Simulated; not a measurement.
# A vibration from a frozen displacement in AlCu

These are results of DFT PBEsol, scalar-relativistic, plane waves, PAW, not measurements. Cutoff 420 eV, Γ-centred 16×16×16 k-points, Gaussian smearing of 0.15 eV. No spin polarisation. Energies are free energies at this smearing, counted from the undisturbed cell; pressure is positive in compression.

Reference structure (as given, not relaxed at this level; it stands at -4.8 GPa, and it needn't be the usual structure):

```
Al Cu
1.0
     2.99751    0.00000    0.00000
     0.00000    2.99751    0.00000
     0.00000    0.00000    2.99751
Al Cu
1 1
Direct
  0.00000 0.00000 0.00000
  0.50000 0.50000 0.50000
```

Every Cu atom is moved by x along the Cartesian unit vector (-0.577, -0.577, -0.577); the cell and all other atoms stay fixed. The cell's volume is 26.93 Å³; the moved atoms weigh 63.546 u together and the others 26.982 u. Some rows repeat others by symmetry and weren't run.

| x (Å) | ΔE (meV/cell) | total force on the moved atoms along the move (eV/Å) | pressure (GPa) |
| --- | --- | --- | --- |
| -0.3000 | 186.59 | 1.3870 | -0.6098 |
| -0.2625 | 139.04 | 1.1534 | -1.6331 |
| -0.2250 | 99.77 | 0.9452 | -2.5033 |
| -0.1875 | 67.90 | 0.7578 | -3.2289 |
| -0.1500 | 42.73 | 0.5868 | -3.8163 |
| -0.1125 | 23.73 | 0.4290 | -4.2697 |
| -0.0750 | 10.45 | 0.2808 | -4.5918 |
| -0.0375 | 2.60 | 0.1387 | -4.7844 |
| 0.0000 | 0.00 | 0.0000 | -4.8484 |
| 0.0375 | 2.60 | -0.1387 | -4.7844 |
| 0.0750 | 10.45 | -0.2808 | -4.5918 |
| 0.1125 | 23.73 | -0.4290 | -4.2697 |
| 0.1500 | 42.73 | -0.5868 | -3.8163 |
| 0.1875 | 67.90 | -0.7578 | -3.2289 |
| 0.2250 | 99.77 | -0.9452 | -2.5033 |
| 0.2625 | 139.04 | -1.1534 | -1.6331 |
| 0.3000 | 186.59 | -1.3870 | -0.6098 |

Problem. What frequency belongs to this motion?

Solution. The force constant is k = −dF/dx = 3.700 eV/Å², from the parabola through x = -0.0375, 0 and 0.0375. In every cell the moved atoms swing against the rest, so the mass is μ = m₁m₂/(m₁ + m₂) = 18.940 u, and ν̃ = 521.5 cm⁻¹ × √(|k|/μ) = 230 cm⁻¹, at this cell's pressure of -4.8 GPa. To first order in x, and within 1 %, the force on every atom lies along the move and, within each of the two groups, in proportion to the atom's mass, so this is itself a mode at the zone centre of this cell.

Problem. How far does the harmonic law reach?

Solution. At x = -0.300 Å, kx²/2 = 166.48 meV against the computed 186.59 meV (+12.1 %): the well stiffens in this direction at large amplitude.

Problem. The pressure changes with x². What does that say about the frequency under compression?

Solution. With E = k(V)x²/2, k ∝ V^(−2γ) and x scaling with the cell as V^(1/3), P − P0 = −∂E/∂V = (2γ − 2/3) ΔE/V. At x = 0.0750 Å, V(P − P0) = 26.93 × 0.25659 / 160.2 eV = 43.13 meV and ΔE = 10.45 meV, so γ = 1/3 + V(P − P0)/(2ΔE) = 2.40. This is the Grüneisen parameter of the motion under uniform scaling of the cell: shrinking the cell evenly by 1 % in volume raises the frequency by about 2.40 %.

In a metal these slopes depend on the k mesh and the smearing.

The positive force constant shows that this CsCl-type cell resists the sliding of its Cu sublattice against Al, with a zone-centre optical mode at 230 cm⁻¹. Inversion symmetry removes the odd terms: as Cu nears one Al neighbour along the body diagonal, it recedes from the opposite one. The even terms remain, and the steep short-range repulsion on the approaching side probably accounts for most of the stiffening at large amplitude. The same repulsion, growing quickly as the bonds shorten, fits the sizeable Grüneisen parameter of 2.40. Since the cell is under tension, letting it contract to zero pressure should raise the frequency.

Cubic symmetry makes the harmonic force constant the same in every direction, but not the anharmonic part, so the hardening found here can't be carried over to other directions. Conduction electrons screen the long-range dipole field, so no polar splitting of the kind seen in ionic crystals of this structure is expected. A restoring force at the zone centre doesn't exclude soft modes at other wavevectors or an instability against shear.

Time and hardware: 9 of the runs behind this (PBEsol single point; inputs of 2 atoms) took 6.2 to 9 s of wall time each (median 6.5 s), on one thread of AMD EPYC 7R43 (Zen 3) or Intel Xeon 6975P-C (Granite Rapids). Launch command: `dft run input.yaml --threads 1 --pin off --max-ram 2560MiB --backend cpu --events-out ev --progress --plain --runs-dir out`. The hosts were shared, so the times are rough. The program was a development build.
